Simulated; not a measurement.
## How the vibrations of InAs change with volume

Theory: DFT PBEsol, scalar-relativistic, plane waves, PAW. Settings: 420 eV plane-wave cutoff, Γ-centred 12×12×12 mesh, Fermi-Dirac smearing of 0.15 eV. No spin polarisation. Phonons by linear response, acoustic sum rule imposed.

Relaxed structure:
```
In As
1.0
     0.00000    3.04373    3.04373
     3.04373    0.00000    3.04373
     3.04373    3.04373    0.00000
In As
1 1
Direct
  0.00000 0.00000 0.00000
  0.75000 0.75000 0.75000
```

Without a gap, frequencies depend on the k mesh and the smearing, soft modes most.

Cells at 0.98 and 1.02 times the equilibrium volume were relaxed in shape and atoms as far as symmetry leaves them free; γ = −d ln ν / d ln V, modes matched by rank.

Problem. Give the optical frequencies at Γ (cm⁻¹) at the three volumes and the mode Grüneisen parameters.

Solution.
| 0.98 V | V | 1.02 V | γ | degeneracy |
| --- | --- | --- | --- | --- |
| 215 | 209 | 203 | 1.35 | 3 |

Problem. What pressures hold the two strained cells, and what bulk modulus follows?

Solution. 1.18 GPa at 0.98 V and -1.04 GPa at 1.02 V, so B = −dP/d ln V ≈ 56 GPa.

The bands only touch here, so at this level the crystal is a zero-gap semiconductor or semimetal, not an ordinary metal; spin–orbit coupling, left out, can open or move such a gap.

Wall time of the runs, where recorded: PBEsol single point (2 runs, 2 atoms), 6.5 to 7.3 s each on one thread of AMD EPYC 7R43 (Zen 3); PBEsol cell relaxation (2 atoms), 31 s on one thread of AMD EPYC (Zen 3); PBEsol phonon run (3 runs), 62 to 64 s each on one thread of AMD EPYC 7R43 (Zen 3). Each time covers all that its run computed. The hosts were shared, and the program was a development build.
